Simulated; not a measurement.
# NaSnN: further runs on the relaxed cell, part 2 of 2

Aim: for NaSnN, relax it again with other functionals.

DFT PBE, scalar-relativistic, plane waves, PAW. The steps go on from the part before. Steps at another level of theory say so in their titles or inputs.

### Step 3. Changed: preconditioner none, dr2_threshold 1.0e-09, accuracy medium, ecutwfc left out

Contents of input.yaml:

```yaml
crystal:
  lattice:
    - [3.2870484282, 0.0, 0.0]
    - [-1.6435242141, 2.8466674423, 0.0]
    - [0.0, 0.0, 10.6748971545]
  atoms:
    - { symbol: Na, position: [0.3333333333, 0.6666666667, 0.2443385153] }
    - { symbol: Na, position: [0.6666666667, 0.3333333333, 0.7443385153] }
    - { symbol: Sn, position: [0.0, 0.0, 6.97896e-05] }
    - { symbol: Sn, position: [0.0, 0.0, 0.5000697896] }
    - { symbol: "N", position: [0.6666666667, 0.3333333333, 0.1002316951] }
    - { symbol: "N", position: [0.3333333333, 0.6666666667, 0.6002316951] }
kpoints:
  mp_grid: { grid: [9, 9, 4] }
hamiltonian:
  xc: lda
scf:
  occupations: { method: gaussian, width: 0.02 }
  mixing: { preconditioner: none }
  convergence: { dr2_threshold: 1.0e-09 }
output:
  forces: true
  eigenvalues: true
  stress: true
accuracy: medium
```

Started as:

```sh
$ dft run input.yaml --threads 1 --pin off --max-ram 2560MiB --backend cpu --events-out ev --progress --plain --runs-dir out
```

Log, shortened:

```text
Warning: output.stress: scf.convergence.dr2_threshold = 1e-9 eV is looser than the 6e-10 eV advised for a printed stress (1e-10 eV for each atom of the cell: 6). What an SCF threshold leaves in a stress goes as its square root, and in the free energy as the threshold itself, and one [...]
Warning: RAYON_NUM_THREADS=1 ignored (pool sized by the plan → 1); use --threads N
[...]
Pseudopotentials: kind: paw
Pseudopotential: Na, paw, valence charge 9, recommended cutoff 420 eV (normal), Na.paw
Pseudopotential: Sn, paw, valence charge 14, recommended cutoff 420 eV (normal), Sn.paw
Pseudopotential: N, paw, valence charge 5, recommended cutoff 420 eV (normal), N.paw
Functional definition: SPW92
[...]
Crystal: 6 atoms, lattice volume = 99.886 Å³
Basis set: ecut = 420 eV, 1979 PW (Γ)
Bands: 34, of which v1, the nominal top of the filled ones, is band 28 counted from 1 (27 counted from 0)
Symmetry: 12 space group operations
Space group: P63mc (ITA 186), of the structure as read, at distance tolerance 4.6e-5 Å
k-points: 36 of 324 (time reversal used)
[...]
SCF iter   1: F=—  HF=-15441.103703 eV  |F-HF|=—  |Δ(HF+E_count)|=         —  Δρ=1.38e-2  dr2=1.88e-1  ethr=1.77e-3  ⟨swp⟩=6.8  Hψ=5733  notcnv=0
[...]
SCF iter   9: F=-15441.053188 eV  HF=-15441.053188 eV  |F-HF|=2.00e-11  |Δ(HF+E_count)|=  4.89e-10  Δρ=2.92e-7  dr2=5.71e-11  ethr=1.79e-12  ⟨swp⟩=10.1  Hψ=4822  notcnv=0
[...]
SCF converged after 9 iterations
Free energy (F): -15441.053188 eV
[...]
E sigma→0 (E₀):  -15441.053188 eV
Fermi energy:    8.528748 eV
[...]
--- Forces (eV/Å), atoms counted from 1 ---
  atom   1  Na    -0.00000000    -0.00000000     0.00216719
  atom   2  Na     0.00000000     0.00000000     0.00216719
  atom   3  Sn     0.00000000     0.00000000    -0.00296339
  atom   4  Sn     0.00000000    -0.00000000    -0.00296339
  atom   5  N      0.00000000    -0.00000000     0.00079631
  atom   6  N     -0.00000000     0.00000000     0.00079631
[...]
--- Stress (GPa, compression-positive) ---
        0.015668       0.000000       0.000000
        0.000000       0.015668       0.000000
       -0.000000      -0.000000      -0.014947
  P = ⅓ Tr σ = 0.0055 GPa (0.055 kbar)
--- Band table (eV; the first three rows and the last of 36) ---
[...]
```

Wall time 9.6 s (1 thread of Arm Neoverse V2, shared host); peak memory 0.35 GiB.

```tsv
run	ending	energy change	pressure (GPa)	gap (eV)	force (eV/Å)	cycles	time
step 2	converged	0	0.0	1.23	0.00	-	91 s
variant	converged	0.0 meV/atom	0.0	1.23	0.00	9	9.6 s
```

The changed input (mixing, convergence setting and accuracy level) leaves the energy the same to the digits printed.

### Step 4. The cell under PBE+D3(BJ)

Contents of input.yaml:

```yaml
crystal:
  lattice:
    - [3.3665174564, 0.0, 0.0]
    - [-1.6832587282, 2.9154896395, 0.0]
    - [0.0, 0.0, 11.0154222987]
  atoms:
    - { symbol: Na, position: [0.3333333333, 0.6666666667, 0.2443177353] }
    - { symbol: Na, position: [0.6666666667, 0.3333333333, 0.7443177353] }
    - { symbol: Sn, position: [0.0, 0.0, 0.0009431065] }
    - { symbol: Sn, position: [0.0, 0.0, 0.5009431065] }
    - { symbol: "N", position: [0.6666666667, 0.3333333333, 0.0993791582] }
    - { symbol: "N", position: [0.3333333333, 0.6666666667, 0.5993791582] }
basis:
  ecutwfc: 420
kpoints:
  mp_grid: { grid: [9, 9, 4] }
hamiltonian:
  xc: pbe
  dispersion: d3bj
scf:
  occupations: { method: gaussian, width: 0.02 }
output:
  forces: true
  stress: true
  eigenvalues: true
relax:
  adjacent_minimum: "off"
  f_tol: 0.005
  max_steps: 50
  cell: { stress_tol: 0.05 }
```

Started as:

```sh
$ dft run input.yaml --threads 1 --pin off --max-ram 2560MiB --backend cpu --events-out ev --progress --plain --runs-dir out
```

Log:

```text
Warning: RAYON_NUM_THREADS=1 ignored (pool sized by the plan → 1); use --threads N
[... 5 set-up lines as earlier in the session ...]
Functional definition: PBE
  parameter kappa = 0.804
  parameter beta = 0.06672455060314922
  exchange = pbe_x(kappa = kappa, mu = beta*pi^2/3)
  correlation = pbe_c(beta = beta)
Crystal: 6 atoms, lattice volume = 108.117 Å³
Basis set: ecut = 420 eV, 2149 PW (Γ), exchange–correlation on 48×48×150 points (8 copies of the dense FFT grid, shifted against one another)
Bands: 34, of which v1, the nominal top of the filled ones, is band 28 counted from 1 (27 counted from 0)
[... 2 set-up lines as earlier in the session ...]
k-points: 36 of 324 (time reversal used)
[... 9 set-up lines as earlier in the session ...]
Functional: x = pbe(κ = 0.804, μ = 0.2195149727645171), c = pbe(β = 0.06672455060314922)
SCF iter   1: F=—  HF=-15791.245802 eV  |F-HF|=—  |Δ(HF+E_count)|=         —  Δρ=2.60e-3  dr2=9.73e-3  ethr=1.77e-3  ⟨swp⟩=6.6  Hψ=5650  notcnv=0
preconditioner: auto → Resta (q_TF=auto, 2.445 Å⁻¹)  ε∞=2.7  [insulator: Δε(μ)=0.917 eV  Ē_g=19.566 eV  σ=0.020 eV  W_gap=1.00  n_scr=38 (ndim 8)  ℏωp=25.8 eV  f_vac=0.018  D(μ)=0.00/eV (n_scr^D=0)  ε∞_Penn≈2.7]
SCF iter   2: F=—  HF=-15791.244633 eV  |F-HF|=—  |Δ(HF+E_count)|=   1.17e-3  Δρ=1.49e-3  dr2=2.54e-3  ethr=1.74e-5  ⟨swp⟩=2.3  Hψ=2068  notcnv=0  defer=69
SCF iter   3: F=—  HF=-15791.244355 eV  |F-HF|=—  |Δ(HF+E_count)|=   2.78e-4  Δρ=5.17e-4  dr2=2.47e-4  ethr=4.53e-6  ⟨swp⟩=2.0  Hψ=1547  notcnv=0  defer=69
SCF iter   4: F=—  HF=-15791.244636 eV  |F-HF|=—  |Δ(HF+E_count)|=   2.81e-4  Δρ=1.26e-4  dr2=2.14e-5  ethr=4.41e-7  ⟨swp⟩=2.1  Hψ=1887  notcnv=0  defer=69
SCF iter   5: F=—  HF=-15791.244630 eV  |F-HF|=—  |Δ(HF+E_count)|=   5.94e-6  Δρ=5.56e-5  dr2=3.98e-6  ethr=3.82e-8  ⟨swp⟩=2.0  Hψ=1750  notcnv=0  defer=69
SCF iter   6: F=—  HF=-15791.244631 eV  |F-HF|=—  |Δ(HF+E_count)|=   3.99e-7  Δρ=1.07e-5  dr2=2.23e-7  ethr=7.10e-9  ⟨swp⟩=2.0  Hψ=1875  notcnv=0  defer=69
SCF iter   7: F=-15791.244631 eV  HF=-15791.244631 eV  |F-HF|=1.45e-9  |Δ(HF+E_count)|=   2.14e-8  Δρ=2.94e-6  dr2=9.54e-9  ethr=1.79e-10  ⟨swp⟩=9.2  Hψ=4877  notcnv=0
SCF 1 converged in 7 iterations: F = -15791.244631 eV  dr2 = 9.54e-9
relax step   1: F+E_penalty+E_count = -15791.24463062 eV  Δ(F+E_penalty+E_count) = +0.000e0 eV  max|allowed force component| = 4.462e-3 eV/Å  Δτ_max = 0.0000 Å  P = -2.323 GPa  Ω = 108.117 Å³  (7 SCF iters, dr2 threshold 1.00e-7 eV, accepted)
Crystal: 6 atoms, lattice volume = 98.076 Å³
Basis set: ecut = 420 eV, 1967 PW (Γ), exchange–correlation on 48×48×150 points (8 copies of the dense FFT grid, shifted against one another)
[... 2 set-up lines as earlier in the session ...]
iter 1 solved again at ethr=2.18e-4 eV; its pass at ethr=3.10e-3 eV (dr2=1.22e-1 eV) is discarded
SCF iter   1: F=—  HF=-15791.193488 eV  |F-HF|=—  |Δ(HF+E_count)|=         —  Δρ=1.17e-2  dr2=1.28e-1  ethr=2.18e-4  ⟨swp⟩=1.8  Hψ=6469  notcnv=0
preconditioner: auto → Resta (q_TF=auto, 2.485 Å⁻¹)  ε∞=2.9  [insulator: Δε(μ)=1.418 eV  Ē_g=19.792 eV  σ=0.020 eV  W_gap=1.00  n_scr=26 (ndim 8)  ℏωp=27.0 eV  f_vac=0.001  D(μ)=0.00/eV (n_scr^D=0)  ε∞_Penn≈2.9]
SCF iter   2: F=—  HF=-15791.158323 eV  |F-HF|=—  |Δ(HF+E_count)|=   3.52e-2  Δρ=5.86e-3  dr2=3.31e-2  ethr=2.18e-4  ⟨swp⟩=3.1  Hψ=2349  notcnv=0
SCF iter   3: F=—  HF=-15791.146704 eV  |F-HF|=—  |Δ(HF+E_count)|=   1.16e-2  Δρ=5.71e-4  dr2=4.69e-4  ethr=5.91e-5  ⟨swp⟩=2.9  Hψ=2413  notcnv=0
SCF iter   4: F=—  HF=-15791.146580 eV  |F-HF|=—  |Δ(HF+E_count)|=   1.24e-4  Δρ=2.08e-4  dr2=2.63e-5  ethr=8.38e-7  ⟨swp⟩=2.0  Hψ=2150  notcnv=0
SCF iter   5: F=—  HF=-15791.146588 eV  |F-HF|=—  |Δ(HF+E_count)|=   8.05e-6  Δρ=3.59e-5  dr2=1.40e-6  ethr=4.69e-8  ⟨swp⟩=3.0  Hψ=2278  notcnv=0
SCF iter   6: F=-15791.146588 eV  HF=-15791.146588 eV  |F-HF|=8.89e-10  |Δ(HF+E_count)|=   3.41e-7  Δρ=1.31e-5  dr2=1.41e-7  ethr=1.07e-9  ⟨swp⟩=7.0  Hψ=5467  notcnv=0
SCF 2 converged in 6 iterations: F = -15791.146588 eV  dr2 = 1.41e-7
relax step   2: F+E_penalty+E_count = -15791.14658791 eV  Δ(F+E_penalty+E_count) = +9.804e-2 eV  max|allowed force component| = 1.033e0 eV/Å  Δτ_max = 0.1071 Å  P = +1.825 GPa  Ω = 98.076 Å³  energy of the carried Pulay correction = +1.499e-2 eV  (6 SCF iters, dr2 threshold 6.00e-7 eV, rejected (line search))
Crystal: 6 atoms, lattice volume = 104.621 Å³
Basis set: ecut = 420 eV, 2077 PW (Γ), exchange–correlation on 48×48×150 points (8 copies of the dense FFT grid, shifted against one another)
iter 1 solved again at ethr=1.80e-4 eV; its pass at ethr=3.10e-3 eV (dr2=1.01e-1 eV) is discarded
SCF iter   1: F=—  HF=-15791.315566 eV  |F-HF|=—  |Δ(HF+E_count)|=         —  Δρ=9.88e-3  dr2=1.02e-1  ethr=1.80e-4  ⟨swp⟩=1.2  Hψ=6336  notcnv=0
preconditioner: auto → Resta (q_TF=auto, 2.458 Å⁻¹)  ε∞=2.8  [insulator: Δε(μ)=1.151 eV  Ē_g=19.716 eV  σ=0.020 eV  W_gap=1.00  n_scr=26 (ndim 8)  ℏωp=26.2 eV  f_vac=0.008  D(μ)=0.00/eV (n_scr^D=0)  ε∞_Penn≈2.8]
SCF iter   2: F=—  HF=-15791.289757 eV  |F-HF|=—  |Δ(HF+E_count)|=   2.58e-2  Δρ=4.84e-3  dr2=2.54e-2  ethr=1.80e-4  ⟨swp⟩=2.8  Hψ=2037  notcnv=0
SCF iter   3: F=—  HF=-15791.281735 eV  |F-HF|=—  |Δ(HF+E_count)|=   8.02e-3  Δρ=4.81e-4  dr2=3.31e-4  ethr=4.53e-5  ⟨swp⟩=2.7  Hψ=2448  notcnv=0
SCF iter   4: F=—  HF=-15791.281655 eV  |F-HF|=—  |Δ(HF+E_count)|=   7.91e-5  Δρ=1.51e-4  dr2=1.86e-5  ethr=5.91e-7  ⟨swp⟩=2.1  Hψ=2094  notcnv=0
SCF iter   5: F=—  HF=-15791.281656 eV  |F-HF|=—  |Δ(HF+E_count)|=   3.30e-7  Δρ=3.12e-5  dr2=1.12e-6  ethr=3.32e-8  ⟨swp⟩=3.0  Hψ=2185  notcnv=0
SCF iter   6: F=—  HF=-15791.281658 eV  |F-HF|=—  |Δ(HF+E_count)|=   2.39e-6  Δρ=7.00e-6  dr2=4.77e-8  ethr=1.99e-9  ⟨swp⟩=2.0  Hψ=1554  notcnv=0
SCF iter   7: F=—  HF=-15791.281658 eV  |F-HF|=—  |Δ(HF+E_count)|=   2.99e-8  Δρ=1.53e-6  dr2=2.40e-9  ethr=8.51e-11  ⟨swp⟩=2.5  Hψ=2174  notcnv=0
SCF iter   8: F=—  HF=-15791.281658 eV  |F-HF|=—  |Δ(HF+E_count)|=  9.59e-10  Δρ=6.14e-7  dr2=2.50e-10  ethr=4.28e-12  ⟨swp⟩=2.0  Hψ=2226  notcnv=0
SCF iter   9: F=-15791.281658 eV  HF=-15791.281658 eV  |F-HF|=0.00e0  |Δ(HF+E_count)|=  4.91e-11  Δρ=1.55e-7  dr2=1.45e-11  ethr=1.00e-12  ⟨swp⟩=5.0  Hψ=4577  notcnv=0
SCF 3 converged in 9 iterations: F = -15791.281658 eV  dr2 = 1.45e-11
relax step   3: F+E_penalty+E_count = -15791.28165818 eV  Δ(F+E_penalty+E_count) = -3.703e-2 eV  max|allowed force component| = 1.393e-1 eV/Å  Δτ_max = 0.0222 Å  P = -0.892 GPa  Ω = 104.621 Å³  energy of the carried Pulay correction = +5.056e-3 eV  (9 SCF iters, accepted)
[... 13 lines left out ...]
relax step   4: F+E_penalty+E_count = -15791.28695602 eV  Δ(F+E_penalty+E_count) = -5.298e-3 eV  max|allowed force component| = 9.126e-2 eV/Å  Δτ_max = 0.0037 Å  P = -0.167 GPa  Ω = 103.396 Å³  energy of the carried Pulay correction = +6.867e-3 eV  (6 SCF iters, dr2 threshold 6.00e-7 eV, accepted)
[... 13 lines left out ...]
relax step   5: F+E_penalty+E_count = -15791.28789959 eV  Δ(F+E_penalty+E_count) = -9.436e-4 eV  max|allowed force component| = 4.140e-3 eV/Å  Δτ_max = 0.0062 Å  P = -0.003 GPa  Ω = 103.319 Å³  energy of the carried Pulay correction = +6.984e-3 eV  (6 SCF iters, dr2 threshold 5.20e-7 eV, accepted)
[... 11 lines left out ...]
relax step   6: F+E_penalty+E_count = -15791.28204807 eV  Δ(F+E_penalty+E_count) = +5.852e-3 eV  max|allowed force component| = 5.007e-3 eV/Å  Δτ_max = 0.0000 Å  P = -0.070 GPa  Ω = 103.319 Å³  stress off target by 7.26e-2 GPa  SCF on the basis re-selected at this cell (its energy is not comparable with the rows above)  (6 SCF iters)
[... 13 lines left out ...]
relax step   7: F+E_penalty+E_count = -15791.28228045 eV  Δ(F+E_penalty+E_count) = -2.324e-4 eV  max|allowed force component| = 2.307e-3 eV/Å  Δτ_max = 0.0009 Å  P = +0.002 GPa  Ω = 103.189 Å³  energy of the carried Pulay correction = +1.977e-4 eV  (6 SCF iters, dr2 threshold 1.32e-8 eV, accepted)
iter 1 solved again at ethr=9.64e-8 eV; its pass at ethr=3.10e-3 eV (dr2=5.40e-5 eV) is discarded
SCF iter   1: F=—  HF=-15791.282146 eV  |F-HF|=—  |Δ(HF+E_count)|=         —  Δρ=3.86e-6  dr2=4.65e-9  ethr=9.64e-8  ⟨swp⟩=3.4  Hψ=8888  notcnv=0
eigensolver tolerance schedule: the retry pair's looser diagonalisation over-reported the residual by 11613.35 of it (diagonalisation noise at 0.56 of the residual, at the tolerance the schedule requests for it); recorded, not acted on — ethr = c·dr2/N_el stays at c = 1.0e-1
SCF iter   2: F=—  HF=-15791.282150 eV  |F-HF|=—  |Δ(HF+E_count)|=   4.88e-6  Δρ=1.91e-6  dr2=8.77e-10  ethr=8.30e-12  ⟨swp⟩=3.7  Hψ=2688  notcnv=0
SCF iter   3: F=—  HF=-15791.282150 eV  |F-HF|=—  |Δ(HF+E_count)|=   2.19e-9  Δρ=9.54e-7  dr2=1.84e-10  ethr=1.57e-12  ⟨swp⟩=2.0  Hψ=1475  notcnv=0
iter 4 did not close the SCF: its close was put off for the readings that it lacked (scf_convergence_deferred on its scf_iter line)
SCF iter   4: F=-15791.282150 eV  HF=-15791.282150 eV  |F-HF|=3.64e-12  |Δ(HF+E_count)|=  7.99e-10  Δρ=4.78e-8  dr2=2.32e-12  ethr=1.00e-12  ⟨swp⟩=2.0  Hψ=1579  notcnv=0
iter 5 did not close the SCF: its close was put off for the readings that it lacked (scf_convergence_deferred on its scf_iter line)
SCF iter   5: F=-15791.282150 eV  HF=-15791.282150 eV  |F-HF|=3.64e-12  |Δ(HF+E_count)|=  3.64e-12  Δρ=1.47e-8  dr2=2.78e-13  ethr=1.00e-12  ⟨swp⟩=1.0  Hψ=1224  notcnv=0
iter 6 did not close the SCF: its close was put off for the readings that it lacked (scf_convergence_deferred on its scf_iter line)
SCF iter   6: F=-15791.282150 eV  HF=-15791.282150 eV  |F-HF|=0.00e0  |Δ(HF+E_count)|=  7.28e-12  Δρ=3.96e-9  dr2=1.36e-14  ethr=1.00e-12  ⟨swp⟩=1.0  Hψ=1224  notcnv=0
iter 7 did not close the SCF: its close was put off for the readings that it lacked (scf_convergence_deferred on its scf_iter line)
SCF iter   7: F=-15791.282150 eV  HF=-15791.282150 eV  |F-HF|=3.64e-12  |Δ(HF+E_count)|=  3.64e-12  Δρ=1.10e-9  dr2=1.24e-15  ethr=1.00e-12  ⟨swp⟩=1.0  Hψ=1224  notcnv=0
SCF iter   8: F=-15791.282150 eV  HF=-15791.282150 eV  |F-HF|=1.82e-12  |Δ(HF+E_count)|=    0.00e0  Δρ=3.94e-10  dr2=1.35e-16  ethr=1.00e-12  ⟨swp⟩=1.1  Hψ=2605  notcnv=0
SCF 8 converged in 8 iterations: F = -15791.282150 eV  dr2 = 1.35e-16
relax step   8: F+E_penalty+E_count = -15791.28215042 eV  Δ(F+E_penalty+E_count) = +1.300e-4 eV  max|allowed force component| = 2.315e-3 eV/Å  Δτ_max = 0.0000 Å  P = +0.001 GPa  Ω = 103.189 Å³  stress off target by 7.62e-3 GPa  SCF on the basis re-selected at this cell (its energy is not comparable with the rows above)  (8 SCF iters)
basis re-selected at this cell: Δ(F+E_penalty+E_count) = +1.300e-4 eV, ΔP = -0.001 GPa vs the last step (what re-selecting the basis moved, of the pressure what is left beyond the Pulay correction that the steps carried, after the strain that the cell walked since its last selection, with what the two solves' SCF thresholds leave and, on support functions, any second-order correction that the steps lacked; it is no measure of the basis error at this ecutwfc). This SCF's stress stands 7.62e-3 GPa from its target on what of the cell is left free (relax.cell.stress_tol is 5.00e-2 GPa) and its largest allowed force component is 2.31e-3 eV/Å (relax.f_tol is 5.00e-3 eV/Å): within both
SCF converged after 8 iterations
Free energy (F): -15791.282150 eV
Harris-Foulkes:  -15791.282150 eV  (|F-HF|=1.82e-12)
Internal energy: -15791.282150 eV  (E = F + TS)
E sigma→0 (E₀):  -15791.282150 eV
Fermi energy:    8.418467 eV
--- Per-component energies (eV) ---
  E_band       = -551.655003
  E_kinetic    = 875.937373
  E_local      = -4682.907805  (includes V_loc(G=0)·N_el)
  E_nonlocal   = 259.047622
  E_hartree    = 2138.386789
  E_xc         = -963.513814
  E_vxc        = -445.837713  (∫ρ·V_xc dr)
  E_paw        = -9057.370548  (= ΣΔE_a)
  E_vpaw       = -834.668216  (= ΣTr[D̂ρ^β])
  E_aug_tail   = 0.000159  (compensation charges beyond the density's cutoff)
  E_ewald      = -4359.230118
  E_disp       = -1.631808  (pairwise vdW)
  E_smearing   = -0.000000  (= −TS)
  E_closure    = 0.000000  (closes the sum)
  Σ components = -15791.282150   (vs F -15791.282150, Δ=0.00e0)
--- Forces (eV/Å), atoms counted from 1 ---
  atom   1  Na    -0.00000000    -0.00000000     0.00125877
  atom   2  Na     0.00000000     0.00000000     0.00125877
  atom   3  Sn     0.00000000     0.00000000    -0.00231480
  atom   4  Sn     0.00000000    -0.00000000    -0.00231480
  atom   5  N      0.00000000    -0.00000000     0.00105614
  atom   6  N     -0.00000000     0.00000000     0.00105614
  max |Σ_I F_I| component: 2.44e-7 eV/Å
--- Stress (GPa, compression-positive) ---
       -0.002333      -0.000000       0.000000
       -0.000000      -0.002333      -0.000000
        0.000000      -0.000000       0.007616
  P = ⅓ Tr σ = 0.0010 GPa (0.010 kbar)
--- Band table (eV; the first three rows and the last of 36) ---
  k-point 0: bands = ["-43.2962", "-43.2962", "-15.2448", "-15.2416", "-15.1813", "-15.1813", "-15.1810", "-15.1810", "-12.7229", "-12.7229", "-12.7227", "-12.7227", "-12.6414", "-12.6404", "-12.5370", "-12.5370", "-12.5368", "-12.5368", "-6.7392", "-6.6914", "1.2294", "1.7501", "5.8646", "7.1076", "7.1076", "7.1161", "7.1161", "7.6070", "8.9896", "10.4650", "13.3375", "13.9034", "16.0504", "16.0504"]
  k-point 1: bands = ["-43.2962", "-43.2962", "-15.2443", "-15.2420", "-15.1812", "-15.1812", "-15.1811", "-15.1811", "-12.7228", "-12.7228", "-12.7227", "-12.7227", "-12.6413", "-12.6405", "-12.5370", "-12.5370", "-12.5369", "-12.5369", "-6.7323", "-6.6985", "1.2960", "1.6619", "6.0663", "7.1089", "7.1089", "7.1147", "7.1147", "7.2269", "9.3327", "10.3049", "13.4264", "13.8234", "16.0547", "16.0547"]
  k-point 2: bands = ["-43.2962", "-43.2962", "-15.2432", "-15.2432", "-15.1811", "-15.1811", "-15.1811", "-15.1811", "-12.7228", "-12.7228", "-12.7228", "-12.7228", "-12.6409", "-12.6409", "-12.5369", "-12.5369", "-12.5369", "-12.5369", "-6.7155", "-6.7155", "1.4685", "1.4685", "6.5850", "6.5850", "7.1115", "7.1115", "7.1115", "7.1115", "9.8825", "9.8825", "13.6290", "13.6290", "16.0651", "16.0651"]
  k-point 35: bands = ["-43.2890", "-43.2890", "-15.2502", "-15.2502", "-15.2443", "-15.2443", "-15.2177", "-15.2177", "-12.7921", "-12.7921", "-12.6262", "-12.6262", "-12.6048", "-12.6048", "-12.5943", "-12.5943", "-12.5016", "-12.5016", "-4.6535", "-4.6535", "1.6165", "1.6165", "3.6576", "3.6576", "5.6061", "5.6061", "7.5566", "7.5566", "10.1650", "10.1650", "11.7274", "11.7274", "13.8767", "13.8767"]
--- Relaxed structure (6 steps of the walk, 5 accepted, 2 SCFs on fresh bases) ---
  F+E_penalty+E_count = -15791.28215042 eV   max|allowed force component| = 2.315e-3 eV/Å   (the final SCF, on the basis selected at the relaxed cell)
  cell:  # Å, volume = 103.1885 Å³
    - [3.3286129071722463, 0.0, -1.894594830361874e-87]
    - [-1.6643064535861232, 2.8826633369759382, 1.571542811736527e-34]
    - [-6.19921399836755e-87, 5.937667380857293e-34, 10.754101448978528]
  atoms:
    - { symbol: Na, position: [0.33333333333333337, 0.6666666666666667, 0.24582632564149767] }
    - { symbol: Na, position: [0.6666666666666666, 0.33333333333333337, 0.7458263256414978] }
    - { symbol: Sn, position: [-3.185239864341815e-35, 1.4129188123324029e-34, -0.001128090220364214] }
    - { symbol: Sn, position: [-1.056283606268885e-34, -3.4864230434176174e-35, 0.49887190977963575] }
    - { symbol: N, position: [0.6666666666666666, 0.33333333333333337, 0.09994176457886658] }
    - { symbol: N, position: [0.33333333333333337, 0.6666666666666667, 0.5999417645788665] }
```

It took 88 s on 1 thread of Arm Neoverse V2, shared host; peak memory 0.41 GiB.

Step by step:

```csv
step,E - E(step 1) (eV/cell),largest force component (eV/Å),pressure (GPa),volume (Å³)
1,0.0000,0.0045,-2.32,108.12
2,0.0980,1.0329,1.82,98.08
3,-0.0370,0.1393,-0.89,104.62
4,-0.0423,0.0913,-0.17,103.40
5,-0.0433,0.0041,0.00,103.32
6,-0.0374,0.0050,-0.07,103.32
7,-0.0376,0.0023,0.00,103.19
8,-0.0375,0.0023,0.00,103.19
```

Step 1 is the start. Steps 6, 8 each repeat the geometry before them on a plane-wave basis chosen anew, so the energy can jump there without any move. Step 2 was tried and not accepted.

|  | before | after | change |
| --- | --- | --- | --- |
| a (Å) | 3.367 | 3.329 | -1.1 % |
| b (Å) | 3.367 | 3.329 | -1.1 % |
| c (Å) | 11.015 | 10.754 | -2.4 % |
| volume (Å³/atom) | 18.02 | 17.20 | -4.6 % |
| shortest distance (Å) | 2.226 | 2.208 | -0.8 % |
| space group (0.01 Å) | P6_3mc | P6_3mc | same |

The run keeps the 12 symmetry operations of the start, so it could not have lowered the symmetry.

### Step 5. Relaxed cells side by side

Lengths are those of the vectors of the cell that was run.

```tsv
functional	a (Å)	b (Å)	c (Å)	volume (Å³/atom)	against the listed cell	gap on the mesh (eV)
PBE	3.367	3.367	11.015	18.02	+3.3 %	0.94
LDA	3.287	3.287	10.675	16.65	-4.5 %	1.23
PBE+D3(BJ)	3.329	3.329	10.754	17.20	-1.4 %	1.14
```

### Step 6. Results

This closing draws on all 2 parts.

```
                                                                                                       quantity         value
step 3, run with preconditioner none, dr2_threshold 1.0e-09, accuracy medium, ecutwfc left out (against step 2)  0.0 meV/atom
```

What this shows: The volumes rise in the order LDA, PBE+D3(BJ), PBE, over 8.2 %. PBE+D3(BJ) comes nearest to the reported cell (-1.4 %), which holds thermal expansion that these runs lack.
